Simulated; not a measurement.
HfIr$_{3}$, DFT, LDA, PAW with the program's default frozen-core files, scalar-relativistic, run on 1 thread of Intel(R) Xeon(R) 6975P-C (Granite Rapids) on a shared host.

The geometry is COD entry 1522740, unchecked; take it as a test cell. The listed cell was then made from it by scaling, straining or moving an atom.

Command: `dft run input.yaml --threads 1 --pin off --max-ram 4096MiB --backend cpu --events-out ev --progress --plain --runs-dir out`

```yaml
crystal:
  lattice:
    - [3.926, 0.0, 0.0]
    - [0.0, 3.926, 0.0]
    - [0.0, 0.0, 3.96526]
  atoms:
    - { symbol: Hf, position: [0.0, 0.0, 0.0] }
    - { symbol: Ir, position: [0.0, 0.5, 0.5] }
    - { symbol: Ir, position: [0.5, 0.0, 0.5] }
    - { symbol: Ir, position: [0.5, 0.5, 0.0] }
kpoints:
  mp_grid: { grid: [11, 11, 11] }
scf:
  occupations: { method: fermi_dirac, width: 0.05 }
hamiltonian:
  xc: lda
  pseudopotentials: { kind: paw }
output:
  forces: true
  stress: true
  eigenvalues: true
  efg: { contact_densities: true }
  write_density: true
  write_potential: true
  elf: true
  volumetric_format: npy
```

Question: How large is the problem that the program sets up?

Answer: 126 irreducible k-points, 1213 plane waves at Γ, 47 bands.

Question: About how long does it take, and how much memory does it use?

Answer: 13 s of wall time for 7 SCF iterations, with a peak of 0.63 GiB. Times on shared machines scatter by tens of per cent.

Question: And the same cell and mesh by all-electron PAW (datasets made for this crystal), asked for forces, stress, eigenvalues, efg, on the same hardware?

Answer: 63 s, peak memory 1.6 GiB.
